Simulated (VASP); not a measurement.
ZrOs:

```xyz
2
Lattice="3.2630 0.0000 0.0000 0.0000 3.2630 0.0000 0.0000 0.0000 3.2630" Properties=species:S:1:pos:R:3 pbc="T T T"
Zr    1.6315    1.6315    1.6315
Os    0.0000    0.0000    0.0000
```

| Item | Value |
| --- | --- |
| Program | VASP 6.6.1 |
| Task | relaxation of cell and atoms |
| Functional | PBE |
| Potentials or basis | VASP PAW PBE potentials, release 64 (Zr_sv, Os) |
| Cutoff | 600 eV |
| k mesh | 14 × 14 × 14 |
| Occupations | gaussian, width 0.1 eV |
| Spin | no spin polarisation |

At the start: pressure 3.8 GPa; volume 17.37 Å³/atom.

Q: Where does the relaxation end?

A: Over 4 steps the energy falls by 3.6 meV/atom and the volume is 17.67 Å³/atom (+1.7 %); space group Pm-3m (No. 221, to 0.05 Å).

Step by step:
| step | energy change (eV) | largest force (eV/Å) | pressure (GPa) | volume (Å³) |
| --- | --- | --- | --- | --- |
| 1 | 0.0000 | 0.0000 | 3.84 | 34.74 |
| 2 | 0.0334 | 0.0000 | -8.17 | 36.88 |
| 3 | -0.0072 | 0.0000 | -0.05 | 35.36 |
| 4 | -0.0072 | 0.0000 | 0.02 | 35.35 |

Final structure:
```
CELL_PARAMETERS angstrom
3.28185 0.00000 0.00000
0.00000 3.28185 0.00000
0.00000 0.00000 3.28185
ATOMIC_POSITIONS crystal
Zr 0.50000 0.50000 0.50000
Os 0.00000 0.00000 0.00000
```

Cost: the PBE cell relaxation behind this (2 atoms in its input) took 4.8 min on one MPI rank of Intel Xeon Platinum 8559C (Emerald Rapids). The command was `mpirun -np 1 vasp_std > vasp.out`. The host was shared with other jobs.
